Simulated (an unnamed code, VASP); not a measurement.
# Cross-check of GeSb2Te4 between VASP and the unnamed code, part 2 of 2

Wanted: the spread between two codes on one cell, functional and k mesh. The cell is taken from a series of runs on this material, whose earlier steps may have relaxed, scaled, displaced or heated it; both programs get it as it stands.

VASP 6.6.1 and the unnamed code.

So far. Step 3 (VASP: single point, PBE, pair 1): The run ends at a pressure of 1.15 GPa, with forces up to 0.023 eV/Å.

## 5. VASP: single point, PBE, pair 2

Level of this step: PBE; plane waves and PAW (Ge_d, Sb, Te) (VASP).

A single point takes one fixed geometry, so differences don't come from the geometry; what else differs is listed under the comparison. The cell compared in this pair holds 221.28 Å³, against 216.87 Å³ for the pair before.

INCAR reads:

```
SYSTEM = GeSb2Te4
PREC = Accurate
ENCUT = 500
EDIFF = 1E-06
NELM = 120
ISMEAR = -1
SIGMA = 0.02
LREAL = .FALSE.
ALGO = Normal
GGA = PE
NBANDS = 31
LORBIT = 11
LWAVE = .FALSE.
LCHARG = .FALSE.
ISIF = 2
LASPH = .TRUE.
GGA_COMPAT = .FALSE.
EFERMI = MIDGAP
KPAR = 2
```

POSCAR reads:

```
GeSb2Te4
1.0
    2.1439564303      1.2378138222     13.8970814052
   -2.1439564303      1.2378138222     13.8970814052
    0.0000000000     -2.4756276443     13.8970814052
Ge Sb Te
1 2 4
Direct
    0.5707270915      0.5707270915      0.5707270915
    0.4268692356      0.4268692356      0.4268692356
    0.9973515323      0.9973515323      0.9973515323
    0.8702507872      0.8702507872      0.8702507872
    0.1345721226      0.1345721226      0.1345721226
    0.7112882538      0.7112882538      0.7112882538
    0.2889399772      0.2889399772      0.2889399772
```

KPOINTS reads:

```
Automatic mesh
0
Gamma
6 6 6
0 0 0
```

Potentials, in the order of the species: Ge_d, Sb and Te (PBE family, release 64).

Launch:

```sh
$ mpirun -np 2 vasp_std
```

Numbers of over 12 decimals in the logs are rounded to 6 here.

What it wrote:

```text
[... set-up lines as in an earlier step ...]
 entering main loop
       N       E                     dE             d eps       ncg     rms          rms(c)
DAV:   1     0.353743525229E+03    0.35374E+03   -0.18116E+04  2358   0.172E+03
DAV:   2     0.217411189907E+02   -0.33200E+03   -0.31752E+03  2255   0.427E+02
DAV:   3    -0.238819077484E+02   -0.45623E+02   -0.43711E+02  2517   0.118E+02
DAV:   4    -0.262297807225E+02   -0.23479E+01   -0.23212E+01  2370   0.320E+01
[...]
DAV:  12    -0.261279622616E+02   -0.29601E-04   -0.10189E-04  2603   0.550E-02    0.268E-02
DAV:  13    -0.261279664612E+02   -0.41996E-05   -0.25140E-05  2502   0.245E-02    0.145E-02
DAV:  14    -0.261279671160E+02   -0.65477E-06   -0.49538E-06  2316   0.104E-02
   1 F= -.26127967E+02 E0= -.26127965E+02  d E =-.518521E-05
```

From OUTCAR (step 5):

```text
  Total        0.6270217      0.6270217      0.6995462      0.0000000      0.0000000      0.0000000
  in kB        4.5399074      4.5399074      5.0650165      0.0000000      0.0000000      0.0000000
  external PRESSURE =       4.7149438 kB  Pullay stress =       0.0000000 kB

 POSITION                                       TOTAL-FORCE (eV/Angst)
 -----------------------------------------------------------------------------------
      0.00000      0.00000     23.79432         0.000000      0.000000      0.007793
      0.00000      0.00000     17.79671         0.000000     -0.000000     -0.023715
      0.00000      0.00000     41.58083         0.000000      0.000000      0.019722
      0.00000      0.00000     36.28184         0.000000     -0.000000     -0.003326
      0.00000      0.00000      5.61048         0.000000      0.000000      0.017155
      0.00000      0.00000     29.65449         0.000000     -0.000000     -0.001284
      0.00000      0.00000     12.04627         0.000000     -0.000000     -0.016345
 -----------------------------------------------------------------------------------
    total drift:                                0.000000     -0.000000      0.000163

  FREE ENERGIE OF THE ION-ELECTRON SYSTEM (eV)
  ---------------------------------------------------
  free  energy   TOTEN  =       -26.1279671160 eV

  energy  without entropy=      -26.1279619308  energy(sigma->0) =      -26.12796452

[... 1 part as in an earlier step ...]

[... 2 further parts left out ...]
[key lines of the parts left out:]
E-fermi :   6.2300
```

The run ends at a pressure of 0.47 GPa, with forces up to 0.024 eV/Å.

## 6. The unnamed code: single point, PBE, pair 2

The same cell, functional, mesh and smearing now go to the unnamed code, which takes its cutoff from its data sets.

The cell is taken from a series of runs on this material, whose earlier steps may have relaxed, scaled, displaced or heated it; both programs get it as it stands.

input.yaml reads:

```yaml
crystal:
  lattice:
    - [2.1439564303, 1.2378138222, 13.8970814052]
    - [-2.1439564303, 1.2378138222, 13.8970814052]
    - [0.0, -2.4756276443, 13.8970814052]
  atoms:
    - { symbol: Ge, position: [0.5707270915, 0.5707270915, 0.5707270915] }
    - { symbol: Sb, position: [0.4268692356, 0.4268692356, 0.4268692356] }
    - { symbol: Sb, position: [0.9973515323, 0.9973515323, 0.9973515323] }
    - { symbol: Te, position: [0.8702507872, 0.8702507872, 0.8702507872] }
    - { symbol: Te, position: [0.1345721226, 0.1345721226, 0.1345721226] }
    - { symbol: Te, position: [0.7112882538, 0.7112882538, 0.7112882538] }
    - { symbol: Te, position: [0.2889399772, 0.2889399772, 0.2889399772] }
kpoints:
  mp_grid: { grid: [6, 6, 6] }
  band_path:
    path:
      - [0.0, 0.0, 0.0]
      - [0.5, 0.5, 0.5]
      - [0.82799106, 0.17200894, 0.5]
      - [0.5, -0.17200894, 0.17200894]
      - [0.5, 0.0, 0.0]
      - [0.33600447, -0.33600447, 0.0]
      - [0.66399553, 0.0, 0.33600447]
      - [0.5, 0.0, 0.5]
      - [0.1, 0.0, 0.0]
      - [0.532799106, 0.467200894, 0.5]
      - [0.033600447, -0.033600447, 0.0]
    npoints: 1
hamiltonian:
  xc: pbe
  pseudopotentials: { kind: paw, paw: { folder: soft_1 } }
scf:
  occupations: { method: fermi_dirac, width: 0.02 }
  n_extra_bands: 6
output:
  eigenvalues: true
  forces: true
  stress: true
```

Launch:

```sh
$ dft run input.yaml --threads 2 --pin off --max-ram 92160MiB --backend cuda --events-out ev --progress --plain --runs-dir out --devices 1 --max-vram 13GiB
```

What it wrote:

```text
[...]
GPUs: using 1 of 1 available (devices: 1).
[...]
GPU FFT provider: cuFFT
GPU libraries: cuBLAS 13.8.2, cuFFT 12.4.0, cuSOLVER 12.3.4
Crystal: 7 atoms, lattice volume = 221.282 Å³
Basis set: ecut = 420 eV, 4301 PW (Γ), FFT grids on a1−a3, a2−a3, a3, exchange–correlation on 60×60×192 points (8 copies of the dense FFT grid, shifted against one another)
[...]
k-point 0: bands = [... 50 lower, 7.6853, 7.6853, 8.0361, 8.8891, 9.4691, 9.4691, 9.4858, 10.2601, ... 2 higher]
  k-point 1: bands = [... 50 lower, 7.5605, 7.8175, 8.3944, 8.7926, 9.6655, 9.7037, 9.9917, 10.7923, ... 2 higher]
  k-point 2: bands = [... 50 lower, 6.8777, 7.5303, 7.7259, 8.0523, 9.9648, 10.1054, 10.6555, 10.8914, ... 2 higher]
  k-point 31: bands = [... 50 lower, 7.7857, 7.7857, 7.8116, 8.9638, 9.3589, 9.3589, 9.4333, 10.4343, ... 2 higher]
[key lines of the parts left out:]
SCF converged after 10 iterations
Free energy (F): -45185.112867 eV
Fermi energy:    9.148489 eV
P = ⅓ Tr σ = 0.4977 GPa (4.977 kbar)
```

It took 7.7 s on 1 × NVIDIA H100 80GB HBM3 (shared by up to 6 runs) with 2 threads of AMD EPYC 7R13 (Zen 3), shared host; peak memory 1 GiB.

## 7. Comparison

What differs besides the data sets and the points named for the pairs above, as far as they apply: the data sets hold 108 valence electrons in the unnamed code (on its PAW soft_1 files) and 48 in VASP. Total energies have different zeros and are not compared.

The two programs side by side:

```csv
quantity,unnamed code,VASP,difference
pressure (GPa),0.50,0.47,+0.03
gap on the k mesh (eV),0.337,0.327,+0.010
```

The largest component of a force difference here is 27 meV/Å. A gap on the mesh is an upper bound, since the band edges may lie between its points.

## 8. VASP: single point, PBE, pair 3

A single point takes one fixed geometry, so differences don't come from the geometry; what else differs is listed under the comparison. The cell compared in this pair holds 230.22 Å³, against 221.28 Å³ for the pair before.

INCAR is that of step 5.

POSCAR reads:

```
GeSb2Te4
1.0
    2.1547300807      1.2440339921     14.3139938474
   -2.1547300807      1.2440339921     14.3139938474
    0.0000000000     -2.4880679842     14.3139938474
Ge Sb Te
1 2 4
Direct
    0.5722051113      0.5722051113      0.5722051113
    0.4247371248      0.4247371248      0.4247371248
    0.9977141390      0.9977141390      0.9977141390
    0.8729391412      0.8729391412      0.8729391412
    0.1311842555      0.1311842555      0.1311842555
    0.7105859715      0.7105859715      0.7105859715
    0.2906332567      0.2906332567      0.2906332567
```

KPOINTS is that of step 5.

Launch:

```sh
$ mpirun -np 2 vasp_std
```

What it wrote:

```text
[... set-up lines as in an earlier step ...]
 entering main loop
       N       E                     dE             d eps       ncg     rms          rms(c)
DAV:   1     0.347531382370E+03    0.34753E+03   -0.17911E+04  2290   0.169E+03
DAV:   2     0.219026624295E+02   -0.32563E+03   -0.31058E+03  2267   0.402E+02
DAV:   3    -0.239282028951E+02   -0.45831E+02   -0.43823E+02  2437   0.118E+02
DAV:   4    -0.262631950593E+02   -0.23350E+01   -0.23119E+01  2404   0.311E+01
[...]
DAV:  13    -0.261299627237E+02   -0.56546E-05   -0.30172E-05  2347   0.293E-02    0.108E-02
DAV:  14    -0.261299638580E+02   -0.11343E-05   -0.65504E-06  2322   0.120E-02    0.977E-03
DAV:  15    -0.261299643117E+02   -0.45373E-06   -0.15378E-06  1414   0.615E-03
   1 F= -.26129964E+02 E0= -.26129962E+02  d E =-.437027E-05
```

From OUTCAR (step 8):

```text
  Total       -0.6023581     -0.6023581     -0.3237412     -0.0000000      0.0000000      0.0000000
  in kB       -4.1920659     -4.1920659     -2.2530529     -0.0000000      0.0000000      0.0000000
  external PRESSURE =      -3.5457282 kB  Pullay stress =       0.0000000 kB

 POSITION                                       TOTAL-FORCE (eV/Angst)
 -----------------------------------------------------------------------------------
      0.00000      0.00000     24.57162         0.000000      0.000000      0.017531
      0.00000      0.00000     18.23905         0.000000     -0.000000     -0.029671
      0.00000      0.00000     42.84382         0.000000      0.000000      0.011423
      0.00000      0.00000     37.48574         0.000000     -0.000000     -0.016477
      0.00000      0.00000      5.63331         0.000000      0.000000      0.020296
      0.00000      0.00000     30.51397         0.000000      0.000000      0.007783
      0.00000      0.00000     12.48037         0.000000      0.000000     -0.010884
 -----------------------------------------------------------------------------------
    total drift:                                0.000000     -0.000000     -0.000831

  FREE ENERGIE OF THE ION-ELECTRON SYSTEM (eV)
  ---------------------------------------------------
  free  energy   TOTEN  =       -26.1299643117 eV

  energy  without entropy=      -26.1299599414  energy(sigma->0) =      -26.12996213

[... 1 part as in an earlier step ...]

[... 2 further parts left out ...]
[key lines of the parts left out:]
E-fermi :   5.7368
```

The run ends at a pressure of -0.35 GPa, with forces up to 0.030 eV/Å.

## 9. The unnamed code: single point, PBE, pair 3

The same cell, functional, mesh and smearing now go to the unnamed code, which takes its cutoff from its data sets.

The cell is taken from a series of runs on this material, whose earlier steps may have relaxed, scaled, displaced or heated it; both programs get it as it stands.

input.yaml, the sections that differ from step 6:

```yaml
crystal:
  lattice:
    - [2.1547300807, 1.2440339921, 14.3139938474]
    - [-2.1547300807, 1.2440339921, 14.3139938474]
    - [0.0, -2.4880679842, 14.3139938474]
  atoms:
    - { symbol: Ge, position: [0.5722051113, 0.5722051113, 0.5722051113] }
    - { symbol: Sb, position: [0.4247371248, 0.4247371248, 0.4247371248] }
    - { symbol: Sb, position: [0.997714139, 0.997714139, 0.997714139] }
    - { symbol: Te, position: [0.8729391412, 0.8729391412, 0.8729391412] }
    - { symbol: Te, position: [0.1311842555, 0.1311842555, 0.1311842555] }
    - { symbol: Te, position: [0.7105859715, 0.7105859715, 0.7105859715] }
    - { symbol: Te, position: [0.2906332567, 0.2906332567, 0.2906332567] }
# kpoints, hamiltonian, scf, output: as in step 6
```

Launch:

```sh
$ dft run input.yaml --threads 2 --pin off --max-ram 92160MiB --backend cuda --events-out ev --progress --plain --runs-dir out --devices 1 --max-vram 13GiB
```

What it wrote:

```text
[...]
GPUs: using 1 of 1 available (devices: 1).
[...]
GPU FFT provider: cuFFT
GPU libraries: cuBLAS 13.8.2, cuFFT 12.4.0, cuSOLVER 12.3.4
Crystal: 7 atoms, lattice volume = 230.217 Å³
Basis set: ecut = 420 eV, 4451 PW (Γ), FFT grids on a1−a3, a2−a3, a3, exchange–correlation on 60×60×200 points (8 copies of the dense FFT grid, shifted against one another)
[...]
k-point 0: bands = [... 50 lower, 7.1696, 7.1696, 7.4554, 8.2646, 8.7352, 8.9149, 8.9149, 9.7844, ... 2 higher]
  k-point 1: bands = [... 50 lower, 7.1007, 7.2836, 7.7816, 8.2462, 9.0382, 9.1975, 9.4669, 10.1713, ... 2 higher]
  k-point 2: bands = [... 50 lower, 6.4332, 7.0458, 7.1651, 7.5826, 9.2759, 9.5432, 10.0065, 10.2845, ... 2 higher]
  k-point 31: bands = [... 50 lower, 7.2275, 7.2374, 7.2374, 8.3273, 8.7109, 8.8568, 8.8568, 9.8396, ... 2 higher]
[key lines of the parts left out:]
SCF converged after 10 iterations
Free energy (F): -45185.116948 eV
Fermi energy:    8.544141 eV
P = ⅓ Tr σ = -0.3284 GPa (-3.284 kbar)
```

It took 11 s on 1 × NVIDIA H100 80GB HBM3 (shared by up to 6 runs) with 2 threads of AMD EPYC 7R13 (Zen 3), shared host; peak memory 1 GiB.

## 10. Comparison

What differs besides the data sets and the points named for the pairs above, as far as they apply: the data sets hold 108 valence electrons in the unnamed code (on its PAW soft_1 files) and 48 in VASP. Total energies have different zeros and are not compared.

Both answers:

```csv
quantity,unnamed code,VASP,difference
pressure (GPa),-0.33,-0.35,+0.03
gap on the k mesh (eV),0.345,0.334,+0.011
```

The largest component of a force difference here is 27 meV/Å. A gap on the mesh is an upper bound, since the band edges may lie between its points.

## 11. Summary of results

| Item | Value |
| --- | --- |
| difference in gap on the k mesh (single point, PBE, pair 1) | 0.0039 eV |
| r.m.s. force difference (single point, PBE, pair 1) | 9.4 meV/Å |
| difference in gap on the k mesh (single point, PBE, pair 2) | 0.010 eV |
| r.m.s. force difference (single point, PBE, pair 2) | 9.2 meV/Å |
| difference in gap on the k mesh (single point, PBE, pair 3) | 0.011 eV |
| r.m.s. force difference (single point, PBE, pair 3) | 8.9 meV/Å |

**Reading.** The r.m.s. force difference is 9.4 meV/Å (single point, PBE, pair 1), within the 12 meV/Å picked in this series as the mark of a large difference. The data sets hold unlike numbers of valence electrons (108 in the unnamed code and 48 in VASP), so part of the differences may come from the potentials. VASP runs on this material, other cells and data sets included, that failed, so that no pair exists: relaxation of the atoms, PBE (timeout). 1 further pair of this series is not shown here. How closely two codes agree says nothing of how well the functional describes the real material.

[Lines on the potential files, build, host, timing and source positions are cut from VASP's logs without a mark.]

[Logs are printed without paths, hosts, clocks, repeated set-up lines and the standing remarks that a program may print on its own settings, such as how far it seeks lower states.]

[Hosts, paths, dates, database ids (printed as entryN), source tags and the programs' standing remarks are cut or masked in the printed files.]

[VASP runs that did not converge can be left out without a line of their own.]
